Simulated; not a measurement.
Crystal: LaSe.

```
CELL_PARAMETERS angstrom
0.00000 3.03000 3.03000
3.03000 0.00000 3.03000
3.03000 3.03000 0.00000
ATOMIC_POSITIONS crystal
La 0.00000 0.00000 0.00000
Se 0.50000 0.50000 0.50000
```

Program: an electronic-structure code. Alike in all runs: potentials or basis built-in PAW; cell as given. Hardware: 2 threads of Intel(R) Xeon(R) Platinum 8488C (Sapphire Rapids), on a shared host.

Order these runs on this cell by their wall time, lowest first.
A. task band structure; level r2SCAN; spin SOC, no magnetisation; k mesh 6 × 6 × 6; cutoff (eV) 500; smearing fermi-dirac 0.05 eV; points for each segment of the path 14
B. task single point; level PBE; spin off; k mesh 8 × 8 × 8; cutoff (eV) 420; smearing gaussian 0.015 eV
C. task band structure; level r2SCAN; spin off; k mesh 8 × 8 × 8; cutoff (eV) 500; smearing fermi-dirac 0.05 eV; points for each segment of the path 14

B (1.2 s), C (5.2 s), A (41 s).

Caveats: the magnetic or orbital state may not be the lowest (some runs).
